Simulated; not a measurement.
# Br (I4/mmm): settings compared

Aim: see how the results for Br move with the level of theory and the settings. Levels: PBE+D4, CAM-B3LYP. Tasks: electron localisation function, atomic charges.

Everything below comes from runs of the program. Logs are shortened: lines on timing, memory, paths and dates and some standing lists are left out, and cuts for length are marked.

### 1 The structure

The structure is tetragonal, space group I4/mmm (No. 139). Conventional cell: a = 2.847 Å, b = 2.847 Å, c = 7.155 Å, α = 90.00°, β = 90.00°, γ = 90.00°. Around Br (site symmetry 4/mmm) lie 4 Br at 2.85 Å.

### 2 Electron localisation function, PBE+D4, non-collinear spin, ferromagnetic start, spin-orbit coupling

Contents of input.yaml:

```yaml
crystal:
  lattice:
    - [-1.423491705, 1.423491705, 3.57751737]
    - [1.423491705, -1.423491705, 3.57751737]
    - [1.423491705, 1.423491705, -3.57751737]
  atoms:
    - { symbol: Br, position: [0.0, 0.0, 0.0], spin: 0.5, spin_axis: [0.5, 0.0, 0.0] }
hamiltonian:
  xc: pbe
  pseudopotentials: { kind: paw_fr }
  dispersion: d4
magnetization:
  noncollinear: true
  spin_orbit: true
kpoints:
  mp_grid: { grid: [13, 13, 13] }
scf:
  occupations: { method: tetrahedron }
output:
  forces: true
  stress: true
  write_density: true
  write_potential: true
  elf: true
  volumetric_format: npy
```

Potentials or basis: built-in PAW.

Run with:

```console
> dft run input.yaml --threads 1 --pin off --max-ram 2560MiB --backend cpu --events-out ev --progress --plain --runs-dir out
```

Standard output:

```text
Warning: output.forces, output.stress, relax.cell or npt_langevin: where a Kohn–Sham band that disperses or a degenerate level is filled in part under the method tetrahedron, the forces or the stress that this run publishes need not agree with its energy (scf.occupations.method in the input reference, under Limitations); prefer a smearing scheme for the forces or the stress
Warning: output.stress: scf.convergence.dr2_threshold = 1e-7 eV (the SCF's general default) is looser than the 1e-10 eV advised for a printed stress (1e-10 eV for each atom of the cell: 1). What an SCF threshold leaves in a stress goes as its square root, and in the free energy as the threshold itself, and one threshold admits the most on a small cell: of the crystals measured, under no hybrid functional and no lock of the moments, on runs that ended without the residual-converged pass, on stresses that held no estimate of that error, the worst erred by over 100 MPa in a component at 1e-7 eV an atom and by under 5 at 1e-10. Set scf.convergence.dr2_threshold to 1e-10 eV or tighter. The threshold is an SCF's pass mark: one that does not reach it within its budget of iterations ends unconverged, or closes short of it on a stop that the run arms, and scf.convergence.dr2_threshold's page says what that costs each kind of run
Warning: RAYON_NUM_THREADS=1 ignored (pool sized by the plan → 1); use --threads N
Engine: dft, x86_64-unknown-linux-gnu
Pseudopotentials: kind: paw_fr
Pseudopotential: Br, paw_fr, valence charge 7, recommended cutoff 420 eV (normal), Br.paw#standard-fr
Functional definition: PBE
  parameter kappa = 0.804
  parameter beta = 0.06672455060314922
  exchange = pbe_x(kappa = kappa, mu = beta*pi^2/3)
  correlation = pbe_c(beta = beta)
Crystal: 1 atoms, lattice volume = 28.997 Å³
Basis set: ecut = 420 eV, 575 PW (Γ), exchange–correlation on 60×60×60 points (8 copies of the dense FFT grid, shifted against one another)
Bands: 16, of which v1, the nominal top of the filled ones, is band 7 counted from 1 (6 counted from 0)
Symmetry: 4 space group operations + 4 with time reversal
Magnetic group: BNS 71.536 (UNI 634), of the structure as read, at distance tolerance 3.1e-5 Å
k-points: 343 of 2197 (time reversal used)
Projection manifold: j_resolved (fully-relativistic pseudo-atomic orbitals)
Non-local potential: Br, projectors of the file, l = 0: 2, l = 1: 4, l = 2: 4
PAW form: soft (Blöchl's): semilocal exchange-correlation on the pseudo side does not see the compensation charge
PAW one-centre angular grid: Br, 110 points (default); XC on 64 Gauss nodes
Initial density: superposition of atomic densities (chi_scale 0.1, normalization cell)
Starting moments: Σ|m| = 0.5 μB on 1 of 1 site
Initial wavefunctions: pseudopotential atomic-orbital guess
Functional: x = pbe(κ = 0.804, μ = 0.2195149727645171), c = pbe(β = 0.06672455060314922)
iter 1 solved again at ethr=1.58e-3 eV; its pass at ethr=3.10e-3 eV (dr2=1.10e-1 eV) is discarded
SCF iter   1: F=—  HF=-2783.629748 eV  |F-HF|=—  |Δ(HF+E_count)|=         —  Δρ=2.31e-2  dr2=1.08e-1  dr2_m=3.01e-2  ethr=1.58e-3  |M|=9.67e-2 ∫|m|=1.03e-1 μB  |m|>n=0.0e0 m-floor=0.0e0 τ_xc=2.1e-16 mc-row=0.0e0  β_m=0.30  ⟨swp⟩=1.2  Hψ=44517  notcnv=0
preconditioner: auto → none  [metal: no gap  n_scr=2 (ndim 8)  ℏωp=18.2 eV  f_vac=0.000  sad-step TF]
SCF iter   2: F=—  HF=-2783.629336 eV  |F-HF|=—  |Δ(HF+E_count)|=   4.12e-4  Δρ=1.71e-2  dr2=6.37e-2  dr2_m=1.74e-2  ethr=1.55e-3  |M|=7.61e-2 ∫|m|=8.14e-2 μB  |m|>n=0.0e0 m-floor=0.0e0 τ_xc=1.8e-5 mc-row=0.0e0  β_m=0.30  ⟨swp⟩=1.0  Hψ=5489  notcnv=0
SCF iter   3: F=—  HF=-2783.613815 eV  |F-HF|=—  |Δ(HF+E_count)|=   1.55e-2  Δρ=1.21e-2  dr2=1.46e-3  dr2_m=9.80e-3  ethr=9.10e-4  |M|=5.99e-2 ∫|m|=6.46e-2 μB  |m|>n=0.0e0 m-floor=0.0e0 τ_xc=2.1e-5 mc-row=0.0e0  β_m=0.30  ⟨swp⟩=3.0  Hψ=11046  notcnv=0  defer=10
SCF iter   4: F=—  HF=-2783.619249 eV  |F-HF|=—  |Δ(HF+E_count)|=   5.43e-3  Δρ=9.35e-3  dr2=5.20e-4  dr2_m=5.80e-3  ethr=2.08e-5  |M|=4.67e-2 ∫|m|=5.07e-2 μB  |m|>n=0.0e0 m-floor=0.0e0 τ_xc=1.8e-5 mc-row=0.0e0  β_m=0.30  ⟨swp⟩=2.1  Hψ=10051  notcnv=0  defer=850
SCF iter   5: F=—  HF=-2783.622345 eV  |F-HF|=—  |Δ(HF+E_count)|=   3.10e-3  Δρ=7.19e-3  dr2=9.60e-6  dr2_m=3.43e-3  ethr=7.43e-6  |M|=3.69e-2 ∫|m|=4.03e-2 μB  |m|>n=0.0e0 m-floor=0.0e0 τ_xc=1.4e-5 mc-row=0.0e0  β_m=0.30  ⟨swp⟩=2.5  Hψ=8423  notcnv=0  defer=1022
SCF iter   6: F=—  HF=-2783.624093 eV  |F-HF|=—  |Δ(HF+E_count)|=   1.75e-3  Δρ=5.56e-3  dr2=1.42e-6  dr2_m=2.05e-3  ethr=1.37e-7  |M|=2.92e-2 ∫|m|=3.20e-2 μB  |m|>n=0.0e0 m-floor=0.0e0 τ_xc=1.0e-5 mc-row=0.0e0  β_m=0.30  ⟨swp⟩=3.0  Hψ=10500  notcnv=0  defer=1032
SCF iter   7: F=—  HF=-2783.625131 eV  |F-HF|=—  |Δ(HF+E_count)|=   1.04e-3  Δρ=4.31e-3  dr2=1.23e-7  dr2_m=1.23e-3  ethr=2.02e-8  |M|=2.31e-2 ∫|m|=2.55e-2 μB  |m|>n=0.0e0 m-floor=0.0e0 τ_xc=7.3e-6 mc-row=0.0e0  β_m=0.30  ⟨swp⟩=4.0  Hψ=12495  notcnv=0  defer=1060
Mixer restart at iter 7: flushing history
spin-set hold released at iteration 7 (site moments contracting): the magnetisation degrees of freedom join the quasi-Newton model from the next iteration; the mixer history was flushed
SCF iter   8: F=—  HF=-2783.625751 eV  |F-HF|=—  |Δ(HF+E_count)|=   6.20e-4  Δρ=3.35e-3  dr2=6.12e-8  dr2_m=7.48e-4  ethr=1.76e-9  |M|=1.84e-2 ∫|m|=2.04e-2 μB  |m|>n=0.0e0 m-floor=0.0e0 τ_xc=5.1e-6 mc-row=0.0e0  β_m=0.62  ⟨swp⟩=4.3  Hψ=15328  notcnv=0  defer=1096
SCF iter   9: F=—  HF=-2783.626708 eV  |F-HF|=—  |Δ(HF+E_count)|=   9.57e-4  Δρ=3.45e-4  dr2=1.94e-9  dr2_m=7.93e-6  ethr=8.74e-10  |M|=1.83e-3 ∫|m|=2.29e-3 μB  |m|>n=0.0e0 m-floor=0.0e0 τ_xc=2.3e-7 mc-row=0.0e0  β_m=0.82  ⟨swp⟩=5.8  Hψ=20705  notcnv=0  defer=1110
SCF iter  10: F=—  HF=-2783.626720 eV  |F-HF|=—  |Δ(HF+E_count)|=   1.18e-5  Δρ=5.80e-5  dr2=5.61e-10  dr2_m=2.24e-7  ethr=2.78e-11  |M|=2.06e-4 ∫|m|=3.03e-4 μB  |m|>n=0.0e0 m-floor=0.0e0 τ_xc=1.1e-8 mc-row=0.0e0  β_m=0.91  ⟨swp⟩=12.2  Hψ=36359  notcnv=0
iter 11 did not close the SCF: its close was put off for a magnetic moment that had not settled (scf_convergence_deferred on its scf_iter line)
SCF iter  11: F=-2783.626720 eV  HF=-2783.626720 eV  |F-HF|=2.97e-10  |Δ(HF+E_count)|=   3.80e-7  Δρ=1.88e-6  dr2=2.12e-10  dr2_m=2.58e-10  ethr=8.02e-12  |M|=5.74e-6 ∫|m|=1.06e-5 μB  |m|>n=0.0e0 m-floor=0.0e0 τ_xc=4.3e-12 mc-row=0.0e0  β_m=0.94  ⟨swp⟩=9.0  Hψ=26298  notcnv=0
SCF iter  12: F=-2783.626720 eV  HF=-2783.626720 eV  |F-HF|=3.87e-11  |Δ(HF+E_count)|=   6.54e-9  Δρ=4.24e-7  dr2=6.62e-11  dr2_m=3.75e-12  ethr=3.03e-12  |M|=5.53e-8 ∫|m|=1.19e-6 μB  |m|>n=0.0e0 m-floor=0.0e0 τ_xc=1.7e-13 mc-row=0.0e0  ⟨swp⟩=5.0  Hψ=32217  notcnv=0
WARN: the starting moments were not kept: the SCF closed with an absolute magnetisation of 1.1e-6 μB, where they sum to 0.5 μB in size (1 site). That is at most 0.1 of that sum. Measured as dr2_m measures the in/out step, that magnetisation stands 2.6e-13 eV from none, at or under the dr2_threshold of 1.0e-7 eV: it is no larger than a step whose dr2_m would equal this threshold. The system may hold no moment; this SCF shows only that its start led to no more than that. To try another start: raise the starting moments (crystal.atoms[].spin, magnetization.per_species, magnetization.initial_magnetization, or on a non-collinear deck that types none of these the spinor_matrix: blocks that start its atoms; where the total moment is fixed, keep their sum and leave initial_magnetization as it is; typed ones take the place of any that the run laid by itself, positive ones on a crystal's lanthanoids without a Hubbard term where scf.initial_density.shell_occupations: [] is typed) or, if the notice of its spin-set hold's release reads "site moments contracting" or "site moments show no strong build", lengthen the hold (scf.mixing.spin_hold: { on: { confirm: 4 } }). Each may lead to a state that holds a moment. A second SCF, from the converged charge density, with the starting moments and any scf.initial_density.shell_occupations laid on it anew, would have followed, and was not run: the deck does not ask for one (magnetization.retry_lost_moments is false, the default). To let it run, set magnetization.retry_lost_moments: true and run the deck again, where that key's refused combinations let it; where memory then withholds it, that run's warning says so.
SCF 1 converged in 12 iterations: F = -2783.626720 eV  dr2 = 6.62e-11
SCF converged after 12 iterations
Stability not checked: this state was not tested for a lower state beside it, because cold or Methfessel-Paxton smearing, or corrected tetrahedra, fill the levels in a way that the test cannot read (fill_not_monotonic; see scf.lower_state_search)
Magnetization: |M| = 0.0000 μB,  M = (-0.0000, -0.0000, +0.0000) μB
Absolute magnetization: 0.0000 μB (∫|m|, with the PAW one-centre terms)
  site 0: m = (-0.0000, -0.0000, +0.0000) μB, |m| = 0.0000 μB  (R = 1.17 Å)
Free energy (F): -2783.626720 eV
Harris-Foulkes:  -2783.626720 eV  (|F-HF|=3.87e-11)
Internal energy: -2783.626720 eV  (E = F + TS)
E sigma→0 (E₀):  -2783.626720 eV
Fermi energy:    3.639970 eV
--- Per-component energies (eV) ---
  E_band       = -17.614799
  E_kinetic    = 131.454258
  E_local      = -202.898373  (includes V_loc(G=0)·N_el)
  E_nonlocal   = 70.336281
  E_hartree    = 48.474064
  E_xc         = -262.645404
  E_vxc        = -101.350291  (∫ρ·V_xc dr)
  E_paw        = -2247.469454  (= ΣΔE_a)
  E_vpaw       = -12.104899  (= ΣTr[D̂ρ^β])
  E_aug_tail   = 0.000000  (compensation charges beyond the density's cutoff)
  E_ewald      = -320.606414
  E_disp       = -0.271678  (pairwise vdW)
  E_smearing   = -0.000000  (= −TS)
  E_closure    = -0.000000  (closes the sum)
  Σ components = -2783.626720   (vs F -2783.626720, Δ=0.00e0)
--- Forces (eV/Å), atoms counted from 1 ---
  atom   1  Br     0.00000000     0.00000000     0.00000000
  max |Σ_I F_I| component: 1.80e-23 eV/Å
--- Stress (GPa, compression-positive) ---
       -0.077682      -0.000000       0.000000
       -0.000000      -0.077645      -0.000000
        0.000000      -0.000000      -0.213071
  P = ⅓ Tr σ = -0.1228 GPa (-1.228 kbar)
--- Band table (eV; the first three rows and the last of 343) ---
  k-point 0: bands = ["-12.6049", "-12.6048", "1.3313", "1.3313", "4.3970", "4.3970", "4.8436", "4.8436", "9.0990", "9.0990", "13.5296", "13.5296", "14.0130", "14.0130", "19.6177", "19.6177"]
  k-point 1: bands = ["-12.4647", "-12.4647", "1.4273", "1.4273", "3.8553", "3.8553", "4.2582", "4.2582", "9.4006", "9.4006", "14.4224", "14.4224", "14.8085", "14.8085", "17.5844", "17.5844"]
  k-point 2: bands = ["-12.0582", "-12.0582", "1.6707", "1.6707", "2.7053", "2.7053", "3.0250", "3.0250", "10.1231", "10.1231", "15.8451", "15.8451", "16.1813", "16.1813", "16.5494", "16.5494"]
  k-point 342: bands = ["-12.2942", "-12.2942", "-0.7502", "-0.7502", "3.7615", "3.7615", "4.5586", "4.5586", "13.0936", "13.0936", "13.7883", "13.7883", "15.2886", "15.2886", "20.9584", "20.9584"]
```

Run time: 33 s. Hardware: 1 thread of AMD EPYC 9R45 (Zen 5), shared host; peak memory 0.66 GiB.

Results:

| Property | Result |
| --- | --- |
| Free energy | -2783.6267 eV |
| Pressure | -0.1 GPa |
| Band gap on the k mesh | none (metal or under the smearing width) |
| Net moment | 0.00 μB per cell |
| Absolute moment | 0.00 μB per cell |

Moments on the atoms (μB; x, y, z):
```
Br  0.00 0.00 0.00
```

Caveat: pairwise dispersion overbinds metals, which lowers pressure and volume; with tetrahedron occupations forces and stress needn't match the slope of the energy; the starting moments weren't kept; the thresholds are loose for stress.

### 3 Atomic charges, CAM-B3LYP (cell strained at random at fixed volume)

Contents of input.yaml:

```yaml
crystal:
  lattice:
    - [-1.44344, 1.463156, 3.561161]
    - [1.505523, -1.450808, 3.580951]
    - [1.36284, 1.370208, -3.556248]
  atoms:
    - { symbol: Br, position: [0.0, 0.0, 0.0] }
hamiltonian:
  xc: cam_b3lyp
  pseudopotentials: { kind: paw }
kpoints:
  mp_grid: { grid: [5, 5, 7] }
scf:
  occupations: { method: methfessel_paxton, width: 0.1 }
output:
  forces: true
  stress: true
  eigenvalues: true
  bader: true
  populations: true
```

Potentials or basis: built-in PAW.

Run with:

```console
> dft run input.yaml --threads 1 --pin off --max-ram 2560MiB --backend cpu --events-out ev --progress --plain --runs-dir out
```

Standard output:

```text
Warning: output.stress: scf.convergence.dr2_threshold = 1e-7 eV (the SCF's general default) is looser than the 1e-10 eV advised for a printed stress (1e-10 eV for each atom of the cell: 1). What an SCF threshold leaves in a stress goes as its square root, and in the free energy as the threshold itself, and one threshold admits the most on a small cell: of the crystals measured, under no hybrid functional and no lock of the moments, on runs that ended without the residual-converged pass, on stresses that held no estimate of that error, the worst erred by over 100 MPa in a component at 1e-7 eV an atom and by under 5 at 1e-10. Set scf.convergence.dr2_threshold to 1e-10 eV or tighter. The threshold is an SCF's pass mark: one that does not reach it within its budget of iterations ends unconverged, or closes short of it on a stop that the run arms, and scf.convergence.dr2_threshold's page says what that costs each kind of run
Warning: output.stress: scf.exx.energy_threshold = 1e-6 eV is looser than the 1e-8 eV advised for a stress under a hybrid functional (1e-8 eV for each atom of the cell: 1). Every SCF of the exchange loop can meet its threshold on dr2 while the loop round them stops early: no threshold on dr2 bounds what that leaves in the stress. Set scf.exx.energy_threshold to 1e-8 eV or tighter. The threshold is the loop's pass mark: a loop that does not reach it within its budget of cycles ends unconverged, and scf.exx.energy_threshold's page has the law
Warning: RAYON_NUM_THREADS=1 ignored (pool sized by the plan → 1); use --threads N
basis.fft_grid_basis auto: the FFT boxes are laid along the combinations [[1, 0, 1], [0, 1, 1], [0, 0, 1]] of the cell's own vectors, 2.835, 2.870 and 4.047 Å long. The dense box has 20×20×30 points. Along the cell's own vectors, as sized, it would have 30×30×30, 2.25 times as many. basis.fft_grid_basis: typed keeps the cell's own vectors: state it where this run's energies or levels are differenced outside the engine with another run's, or held beside a run that keeps those vectors.
[... 1 set-up line as earlier in the session ...]
Pseudopotentials: kind: paw
Pseudopotential: Br, paw, valence charge 7, recommended cutoff 420 eV (normal), Br.paw
Functional definition: CAM-B3LYP
[... 120 lines left out ...]
  k-point 1: bands = ["-16.3048", "-0.9550", "1.6638", "2.1524", "11.8687", "18.0799", "18.6706", "19.0026"]
  k-point 2: bands = ["-14.8435", "-1.5424", "-1.3748", "-0.1640", "13.9593", "15.4235", "16.3712", "17.3043"]
  k-point 87: bands = ["-14.7725", "-2.5947", "-0.3230", "-0.0672", "13.6034", "15.0668", "16.3275", "18.6119"]
--- Löwdin populations: 1 site ---
  site symbol       q [e]
     0     Br      6.9735
  spilling = 0.003784 (of n_electrons = 7.000000)
--- Bader charges: 1 site ---
  site symbol  charge [e]  shift [e]
     0     Br      0.0000     0.0000
  estimated error of the sums over rays = 1.7e-5 e
```

Run time: 38 s. Hardware: 1 thread of AMD EPYC 9R45 (Zen 5), shared host; peak memory 1 GiB.

What came out:

```
Free energy            : -2796.1824 eV
Pressure               : -0.1 GPa
Band gap on the k mesh : none (metal or under the smearing width)
```

Caveat: the k mesh is coarse (spacing up to 0.48 Å⁻¹), so the values aren't converged, least of all with exact exchange; an odd number of electrons without spin polarisation forces a metal; a magnetic or distorted state may lie lower; the PAW data sets come from PBE, with cores solved anew for the run's functional, which leaves a small shift of forces and pressure; the thresholds are loose for stress.
